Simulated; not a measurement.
**PNO, one structure, two calculations**

Cell: a computed structure from the Materials Project (it need not be an observed phase), atoms as given.

Space group Cc (No. 9); a = 13.3579, b = 4.8216, c = 8.6407 Å, β = 127.70°.

```csv
site,Wyckoff,site symmetry,x,y,z
P1,4a,1,0.3326,0.2711,0.3330
P2,4a,1,0.6644,0.2542,0.1641
P5,4a,1,0.4992,0.5225,0.2484
N7,4a,1,0.7084,0.9458,0.2159
N9,4a,1,0.4298,0.2957,0.5603
N10,4a,1,0.5708,0.3122,0.9426
O13,4a,1,0.4046,0.2967,0.2357
O14,4a,1,0.5994,0.3137,0.2665
O17,4a,1,0.2908,0.9493,0.2836
```

One atom of each set is listed; the run and its k-mesh use a cell of 18 atoms with edges of 7.10, 7.10, 8.64 Å.

First run. Method: Kohn–Sham DFT, PBE, plane waves and PAW, scalar-relativistic, 420 eV cutoff, Γ-centred 5×5×4 k-points, Fermi–Dirac smearing 0.02 eV.

```tsv
site	V_zz (10²¹ V/m²)	η
P1	-6.44	0.59
P2	-7.67	0.61
P5	-7.28	0.20
N7	6.59	0.44
N9	7.02	0.17
N10	7.10	0.09
O13	14.34	0.42
O14	14.18	0.27
O17	15.05	0.25
```

Second run. The same atoms and settings, except that the functional is r2SCAN and the cutoff is 500 eV.

Question: What does the second run give?

Answer: 

```csv
site,V_zz,η,change of V_zz
P1,-6.67,0.60,-0.23
P2,-7.98,0.61,-0.31
P5,-7.57,0.21,-0.29
N7,6.63,0.44,+0.04
N9,7.05,0.17,+0.03
N10,7.15,0.09,+0.05
O13,14.57,0.43,+0.23
O14,14.41,0.27,+0.23
O17,15.30,0.26,+0.25
```

The largest change of V_zz is on P2, from -7.67 to -7.98. In per cent, |V_zz| changes by +4 on P, +1 on N, +2 on O (all sites that start above 0.5).

For the second run: At this cell the r2SCAN pressure is -5 GPa, so with r2SCAN the cell would shrink if it were relaxed. The entry's cell may itself be off. The largest force is 0.4 eV/Å, so the atoms aren't at the calculated equilibrium and relaxing them would move these values.

Of two timed runs behind this (inputs of 18 atoms), the shorter took 69 s of wall time and the longer 2.4 min, on one thread of Arm Neoverse V2. Launch command: `dft run input.yaml --threads 1 --pin off --max-ram 2560MiB --backend cpu --events-out ev --progress --plain --runs-dir out`. The hosts were shared, and the program was a development build.
